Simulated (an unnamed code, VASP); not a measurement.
**Mg3ZnO4: VASP beside the unnamed code**

```
Mg Zn O
1.0
     3.02388    0.00000    0.00000
     0.00000    3.02388    0.00000
     0.00000    0.00000    8.54467
Mg Zn O
3 1 4
Cartesian
  1.5119 1.5119 6.4126
  0.0000 0.0000 4.2723
  1.5119 1.5119 2.1321
  0.0000 0.0000 0.0000
  0.0000 0.0000 2.1603
  1.5119 1.5119 0.0000
  0.0000 0.0000 6.3844
  1.5119 1.5119 4.2723
```

The cell comes from a database or a generator and needn't be the stable form of this composition.

Alike in both runs: functional PBE; k mesh 10 × 10 × 4; occupations gaussian, width 0.02 eV; no spin polarisation.

The unnamed code relaxed the structure, and its values are those at the end. VASP's run is a single point on that final structure, the one shown.

|  | VASP | unnamed code |
| --- | --- | --- |
| version | VASP 6.6.1 | unnamed code |
| potentials or method | VASP PAW PBE potentials, release 64 (Mg, Zn, O) | scalar-relativistic, plane waves, PAW |
| plane-wave cutoff (eV) | 520 | 420 |
| valence electrons in the cell | 42 | 66 |

The unnamed code gave:

```
gap on the k mesh at the Fermi level (eV) : 2.47
least direct gap on the mesh (eV)         : 3.31
pressure (GPa)                            : 0.0
rms of the force components (eV/Å)        : 0.001
```

Question: Estimate VASP's values.

Answer: gap on the k mesh at the Fermi level (eV): 2.45; least direct gap on the mesh (eV): 3.29; pressure (GPa): -0.3; rms of the force components (eV/Å): 0.011.

The two sets of potentials don't hold the same shells in valence.

A k mesh can miss the band edges.

How long it took:

|  | VASP | unnamed code |
| --- | --- | --- |
| wall time | not given | 9.5 s |
| run on | 1 core | 4 threads |
| processor | Intel Xeon 6975P-C (Granite Rapids) | Arm Neoverse V2 |
| launch command | `mpirun -np 1 vasp_std > vasp.out` | `dft run input.yaml --threads 4 --pin off --max-ram 9216MiB --backend cpu --events-out ev --progress --plain --runs-dir out` |

Each run was timed once on a host shared with other jobs, which can slow it. The unnamed code's time covers its whole relaxation, of 4 steps. The unnamed code was a development build. These times show the scale of the cost.
